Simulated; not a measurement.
# BaO (Fm-3m): notebook

Aim: see how the results for BaO move with the level of theory and the settings. Levels: PBEsol, PBEsol+D3(BJ), LDA, RPBE+D4. Tasks: single point, relaxation of cell and atoms.

Everything below comes from runs of the program. Logs are shortened: lines on timing, memory, paths and dates and some standing lists are left out, and cuts for length are marked.

**1. The crystal as given**

The structure is cubic, space group Fm-3m (No. 225). The conventional cell has a = 5.500 Å, b = 5.500 Å, c = 5.500 Å, α = 90.00°, β = 90.00°, γ = 90.00°. Ba (site symmetry m-3m) has 6 O at 2.75 Å as nearest neighbours. O (site symmetry m-3m) has 6 Ba at 2.75 Å as nearest neighbours.

**2. Single point, PBEsol**

input.yaml

```yaml
crystal:
  lattice:
    - [0.0, 2.75, 2.75]
    - [2.75, 0.0, 2.75]
    - [2.75, 2.75, 0.0]
  atoms:
    - { symbol: Ba, position: [0.0, 0.0, 0.0] }
    - { symbol: O, position: [0.5, 0.5, 0.5] }
kpoints:
  mp_grid: { grid: [8, 8, 8] }
scf:
  occupations: { method: gaussian, width: 0.02 }
hamiltonian:
  xc: pbesol
  pseudopotentials: { kind: all_electron, lapw: { basis_error: 0.001 } }
output:
  forces: true
  stress: true
  eigenvalues: true
```

Potentials or basis: all-electron LAPW, scalar-relativistic.

Launch:

```console
dft run input.yaml --threads 1 --pin off --max-ram 3072MiB --backend cpu --events-out ev --progress --plain --runs-dir out
```

Standard output:

```text
Warning: RAYON_NUM_THREADS=1 ignored (pool sized by the plan → 1); use --threads N
LAPW: plane waves up to 7.204 Å⁻¹, error target 1.0e-3 eV per atom; small_component_spin mean_spin; O in spheres of 1.300 Å, 6 of its electrons in bands, Dirac shells []; Ba in spheres of 1.450 Å, 28 of its electrons in bands, Dirac shells [] (how accurate: hamiltonian.pseudopotentials.lapw.basis_error, Limitations)
Engine: dft, aarch64-unknown-linux-gnu
Pseudopotentials: kind: all_electron
Pseudopotential: Ba, LAPW, valence charge 28, lapw/all_electron/scalar/gaussian/Ba, Koelling and Harmon's equation, gaussian nucleus
Pseudopotential: O, LAPW, valence charge 6, lapw/all_electron/scalar/gaussian/O, Koelling and Harmon's equation, gaussian nucleus
Functional definition: PBEsol
  exchange = pbesol_x
  correlation = pbesol_c
Crystal: 2 atoms, lattice volume = 41.594 Å³
Basis set: ecut = 197.73279917447857 eV, 259 PW (Γ), exchange–correlation at level 2
Bands: 21, of which v1, the nominal top of the filled ones, is band 17 counted from 1 (16 counted from 0)
Symmetry: 48 space group operations
Space group: Fm-3m (ITA 225), of the structure as read, at distance tolerance 3.5e-5 Å
k-points: 29 of 512
Non-local potential: Ba, projectors of the file, none
Non-local potential: O, projectors of the file, none
Initial density: superposition of atomic densities (chi_scale 0.1, normalization cell, long waves kept (reshape's long-wave potential 0.00 eV rms))
Initial wavefunctions: plane waves of lowest kinetic energy (no species holds an atomic orbital)
Functional: x = pbesol(κ = 0.804, μ = 0.12345679012345678), c = pbesol(β = 0.046)
iter 1 solved again at ethr=8.35e-3 eV; its pass at ethr=1.00e-1 eV (dr2=2.84e0 eV) is discarded
SCF iter   1: F=—  HF=-223332.143512 eV  |F-HF|=—  |Δ(HF+E_count)|=         —  Δρ=6.22e-2  dr2=2.84e0  ethr=8.35e-3  ⟨swp⟩=2.0  Hψ=4134  notcnv=0
preconditioner: auto → none  [insulator: Δε(μ)=4.827 eV  Ē_g=16.605 eV  σ=0.020 eV  W_gap=1.00  n_scr=14 (ndim 8)  ℏωp=23.0 eV  f_vac=0.000  D(μ)=0.00/eV (n_scr^D=0)  ε∞_Penn≈2.9]
SCF iter   2: F=—  HF=-223331.963730 eV  |F-HF|=—  |Δ(HF+E_count)|=   1.80e-1  Δρ=4.90e-2  dr2=1.71e0  ethr=8.35e-3  ⟨swp⟩=3.0  Hψ=2144  notcnv=0
SCF iter   3: F=—  HF=-223329.849614 eV  |F-HF|=—  |Δ(HF+E_count)|=    2.11e0  Δρ=1.57e-2  dr2=1.79e-1  ethr=5.02e-3  ⟨swp⟩=3.0  Hψ=2153  notcnv=0
SCF iter   4: F=—  HF=-223329.991156 eV  |F-HF|=—  |Δ(HF+E_count)|=         —  Δρ=1.58e-2  dr2=1.85e-1  ethr=5.26e-4  ⟨swp⟩=3.0  Hψ=2255  notcnv=0
the basis was enlarged: its passes take 107.8 KiB over the memory plan, 1 of 1 planned eigensolver slots
SCF iter   5: F=—  HF=-223329.855394 eV  |F-HF|=—  |Δ(HF+E_count)|=   1.36e-1  Δρ=1.07e-2  dr2=8.82e-2  ethr=5.26e-4  ⟨swp⟩=2.9  Hψ=2021  notcnv=0
iter 6 solved again at ethr=1.81e-6 eV; its pass at ethr=2.59e-4 eV (dr2=6.17e-4 eV) is discarded
SCF iter   6: F=—  HF=-223329.811051 eV  |F-HF|=—  |Δ(HF+E_count)|=   4.43e-2  Δρ=8.95e-4  dr2=6.15e-4  ethr=1.81e-6  ⟨swp⟩=2.6  Hψ=3328  notcnv=0
SCF iter   7: F=—  HF=-223329.810669 eV  |F-HF|=—  |Δ(HF+E_count)|=   3.82e-4  Δρ=1.26e-4  dr2=1.18e-5  ethr=1.81e-6  ⟨swp⟩=2.6  Hψ=1973  notcnv=0
SCF iter   8: F=-223329.810667 eV  HF=-223329.810667 eV  |F-HF|=1.68e-7  |Δ(HF+E_count)|=   1.91e-6  Δρ=1.30e-5  dr2=7.92e-8  ethr=3.46e-8  ⟨swp⟩=3.0  Hψ=2015  notcnv=0
SCF 1 converged in 8 iterations: F = -223329.810667 eV  dr2 = 7.92e-8
SCF converged after 8 iterations
Free energy (F): -223329.810667 eV
Harris-Foulkes:  -223329.810667 eV  (|F-HF|=1.68e-7)
Internal energy: -223329.810667 eV  (E = F + TS)
E sigma→0 (E₀):  -223329.810667 eV
Fermi energy:    12.444794 eV
--- Per-component energies (eV) ---
  E_band       = -2073.813686
  E_kinetic    = 237805.337250
  E_xc         = -5533.507659
  E_electrostatic = -455601.640258  (all electrons and nuclei)
  E_smearing   = -0.000000  (= −TS)
  E_closure    = 0.000000  (closes the sum)
  E_atoms      = -223317.278020  (free atoms, spherical and without spin; not in F)
  Σ components = -223329.810667   (vs F -223329.810667, Δ=0.00e0)
  Basis errors (estimates in eV, not in F): energy 4.0e-4 per atom: plane waves 3.6e-4 (1.9e-4 summed), levels above the bands 0.0e0, relativity 2.0e-8, radial functions 3.2e-5, core shells 7.5e-9; eigenvalues (radial functions only) 2.0e-5; not estimated: angular momenta, meshes, grids; target (lapw.basis_error) 1.0e-3; muffin-tin radii O 1.300 Å, Ba 1.450 Å
--- Forces (eV/Å), atoms counted from 1 ---
  atom   1  Ba    -0.00000000     0.00000000    -0.00000000
  atom   2  O      0.00000000     0.00000000     0.00000000
  max |Σ_I F_I| component: 1.97e-30 eV/Å
--- Stress (GPa, compression-positive) ---
       -0.414147       0.000000       0.000000
        0.000000      -0.414147      -0.000000
        0.000000      -0.000000      -0.414147
  P = ⅓ Tr σ = -0.4141 GPa (-4.141 kbar)
--- Band table (eV; the first three rows and the last of 29) ---
  k-point 0: bands = ["-223.4030", "-160.6210", "-160.6210", "-160.6210", "-69.5587", "-69.5587", "-69.5587", "-69.5476", "-69.5476", "-14.2418", "-3.4784", "1.3073", "1.3073", "1.3073", "10.9917", "10.9917", "10.9917", "15.0223", "16.1967", "16.1967", "16.1967"]
  k-point 1: bands = ["-223.4030", "-160.6210", "-160.6210", "-160.6210", "-69.5587", "-69.5587", "-69.5587", "-69.5476", "-69.5476", "-14.2016", "-3.5944", "1.2665", "1.2880", "1.2880", "10.6664", "10.8044", "10.8044", "15.6618", "15.9759", "16.4672", "16.4672"]
  k-point 2: bands = ["-223.4030", "-160.6210", "-160.6210", "-160.6210", "-69.5587", "-69.5587", "-69.5587", "-69.5476", "-69.5476", "-14.1017", "-3.8753", "1.1745", "1.2426", "1.2426", "10.0602", "10.4020", "10.4020", "15.8073", "17.2123", "17.2123", "17.2554"]
  k-point 28: bands = ["-223.4030", "-160.6210", "-160.6210", "-160.6210", "-69.5587", "-69.5587", "-69.5586", "-69.5476", "-69.5476", "-13.8713", "-3.8951", "0.1448", "0.1448", "1.2319", "10.0492", "11.2766", "11.2766", "15.9528", "15.9528", "18.4731", "20.8663"]
```

Wall time 4.8 s (1 thread of Arm Neoverse V2, shared host); peak memory 0.26 GiB.

Results:

- Free energy: -223329.8107 eV
- Pressure: -0.4 GPa
- Band gap on the k mesh: 1.86 eV, direct

Caveat: spin-orbit coupling is left out, which moves the levels of the heavy elements.

**3. Single point, PBEsol+D3(BJ), spin-orbit coupling, no magnetisation**

input.yaml: that of step 2 with these lines changed.

```diff
@@ -9,8 +9,12 @@
 kpoints:
-  mp_grid: { grid: [8, 8, 8] }
+  mp_grid: { grid: [6, 6, 6] }
 scf:
-  occupations: { method: gaussian, width: 0.02 }
+  occupations: { method: tetrahedron }
 hamiltonian:
   xc: pbesol
+  dispersion: d3bj
   pseudopotentials: { kind: all_electron, lapw: { basis_error: 0.001 } }
+magnetization:
+  noncollinear: true
+  spin_orbit: true
 output:
```

Potentials or basis: all-electron LAPW, relativistic spinors.

Launch:

```console
dft run input.yaml --threads 1 --pin off --max-ram 3072MiB --backend cpu --events-out ev --progress --plain --runs-dir out
```

It took 23 s on 1 thread of Arm Neoverse V2, shared host; peak memory 0.33 GiB.

The run converged. Its results:

| Item | Value |
| --- | --- |
| Free energy | -223432.9564 eV |
| Pressure | -2.5 GPa |
| Band gap on the k mesh | 1.81 eV, direct |

Levels at points of the mesh, in eV from the valence-band top:
| k point | band 32 | band 33 | band 34 | band 35 | band 36 | band 37 |
| --- | --- | --- | --- | --- | --- | --- |
| (0.00, 0.00, 0.00) | -0.53 | -0.53 | -0.53 | 3.46 | 3.46 | 4.61 |
| (0.00, 0.00, -0.50) | -1.65 | -1.64 | -1.64 | 4.87 | 4.87 | 7.16 |
| (0.00, -0.50, -0.50) | -0.22 | 0.00 | 0.00 | 1.81 | 1.81 | 6.02 |

Caveat: with tetrahedron occupations forces and stress needn't match the slope of the energy. A k mesh can miss the band edges.

**4. Single point, LDA**

input.yaml

```yaml
crystal:
  lattice:
    - [0.0, 2.75, 2.75]
    - [2.75, 0.0, 2.75]
    - [2.75, 2.75, 0.0]
  atoms:
    - { symbol: Ba, position: [0.0, 0.0, 0.0] }
    - { symbol: O, position: [0.5, 0.5, 0.5] }
kpoints:
  mp_grid: { grid: [8, 8, 8] }
scf:
  occupations: { method: gaussian, width: 0.1 }
hamiltonian:
  xc: lda
  pseudopotentials: { kind: all_electron, lapw: { basis_error: 0.001 } }
output:
  forces: true
  stress: true
  eigenvalues: true
```

Potentials or basis: all-electron LAPW, scalar-relativistic.

Launch:

```console
dft run input.yaml --threads 1 --pin off --max-ram 3072MiB --backend cpu --events-out ev --progress --plain --runs-dir out
```

Run time: 4.9 s. Hardware: 1 thread of Arm Neoverse V2, shared host; peak memory 0.25 GiB.

Results (log left out):

```
Free energy            : -223241.5080 eV
Pressure               : -2.8 GPa
Band gap on the k mesh : 1.83 eV, direct
```

Levels at points of the mesh, in eV from the valence-band top:
| k point | band 13 | band 14 | band 15 | band 16 | band 17 | band 18 | band 19 | band 20 | band 21 |
| --- | --- | --- | --- | --- | --- | --- | --- | --- | --- |
| (0.00, 0.00, 0.00) | -10.15 | -10.15 | -0.53 | -0.53 | -0.53 | 3.45 | 4.67 | 4.67 | 4.67 |
| (0.00, 0.00, -0.50) | -10.28 | -10.28 | -2.15 | -1.60 | -1.60 | 4.89 | 7.25 | 7.26 | 7.26 |
| (0.00, -0.50, -0.50) | -10.80 | -10.80 | -0.26 | -0.26 | 0.00 | 1.83 | 6.08 | 8.32 | 9.10 |

Caveat: spin-orbit coupling is left out, which moves the levels of the heavy elements.

**5. Relaxation of cell and atoms, RPBE+D4**

input.yaml: that of step 4 with these lines changed.

```diff
@@ -11,5 +11,6 @@
 scf:
-  occupations: { method: gaussian, width: 0.1 }
+  occupations: { method: fermi_dirac, width: 0.1 }
 hamiltonian:
-  xc: lda
+  xc: rpbe
+  dispersion: d4
   pseudopotentials: { kind: all_electron, lapw: { basis_error: 0.001 } }
@@ -18,2 +19,5 @@
   stress: true
-  eigenvalues: true
+relax:
+  f_tol: 0.005
+  max_steps: 60
+  cell: {}
```

Launch:

```console
dft run input.yaml --threads 1 --pin off --max-ram 3072MiB --backend cpu --events-out ev --progress --plain --runs-dir out
```

It took 15 s on 1 thread of Arm Neoverse V2, shared host; peak memory 0.27 GiB.

The run converged. Its results:

```
Free energy                            : -223435.2220 eV
Relaxed volume                         : 21.65 Å³/atom
Relaxed cell                           : a = 3.942 Å, b = 3.942 Å, c = 3.942 Å, α = 60.00°, β = 60.00°, γ = 60.00°
Space group after relaxing (to 0.05 Å) : Fm-3m (No. 225)
Energy gained by relaxing              : 7.4 meV/atom
Ionic steps                            : 4
Pressure after relaxing                : 0.0 GPa
Band gap on the k mesh                 : 2.22 eV
```

The path:
```tsv
step	energy change (eV)	largest force (eV/Å)	volume (Å³)
1	0.0000	0.0000	41.59
2	-0.0146	0.0000	43.50
3	-0.0148	0.0000	43.30
4	-0.0148	0.0000	43.30
```

Final structure:
```
Ba O
1.0
     0.00000    2.78707    2.78707
     2.78707    0.00000    2.78707
     2.78707    2.78707    0.00000
Ba O
1 1
Direct
  0.00000 0.00000 0.00000
  0.50000 0.50000 0.50000
```

Caveat: spin-orbit coupling is left out, which moves the levels of the heavy elements.

**6. Overview**

| task | level | potentials or basis | spin | cell | k mesh | cutoff (eV) | smearing | gap on the mesh (eV) | pressure (GPa) |
| --- | --- | --- | --- | --- | --- | --- | --- | --- | --- |
| single point | PBEsol | all-electron LAPW, scalar-relativistic | off | as given | 8 × 8 × 8 | 198 | gaussian 0.02 eV | 1.86 | -0.4 |
| single point | PBEsol+D3(BJ) | all-electron LAPW, relativistic spinors | SOC, no magnetisation | as given | 6 × 6 × 6 | 201 | tetrahedron | 1.81 | -2.5 |
| single point | LDA | all-electron LAPW, scalar-relativistic | off | as given | 8 × 8 × 8 | 198 | gaussian 0.1 eV | 1.83 | -2.8 |
| relaxation of cell and atoms | RPBE+D4 | all-electron LAPW, scalar-relativistic | off | relaxed | 8 × 8 × 8 | - | fermi-dirac 0.1 eV | 2.22 | 0.0 |

Alike in all rows: basis error allowed 0.001 eV/atom.

Caveats: spin-orbit coupling is left out, which moves the levels of the heavy elements (some runs); with tetrahedron occupations forces and stress needn't match the slope of the energy (some runs).

Compare energies only between runs with the same functional and basis.
